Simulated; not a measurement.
The system is ZnPt.

```
CELL_PARAMETERS angstrom
2.86400 0.00000 0.00000
0.00000 2.86400 0.00000
0.00000 0.00000 3.51000
ATOMIC_POSITIONS crystal
Pt 0.00000 0.00000 0.00000
Zn 0.50000 0.50000 0.50000
```

Base run:

```yaml
Program: an electronic-structure code
Functional: PBEsol
Potentials_or_basis: all-electron LAPW, scalar-relativistic
Cutoff: 277 eV (chosen from the basis error)
Basis_error_allowed: 0.001 eV/atom
k_mesh: 9 × 9 × 8
Occupations: fermi-dirac, width 0.05 eV
Spin: no spin polarisation
```

Its results: pressure -5.8 GPa.

**Question.** The run is repeated on the same cell with these changes: functional from PBEsol to LDA. What comes out?

**Answer.** Pressure -10.9 GPa.

LDA binds more tightly than PBEsol, so the same cell stands under less pressure.

Run times: of two timed runs behind this (inputs of 2 atoms), the shorter took 24 s of wall time and the longer 25 s, on one thread of AMD EPYC 7R13 (Zen 3). The hosts were shared, so the times are rough. The program was a development build.
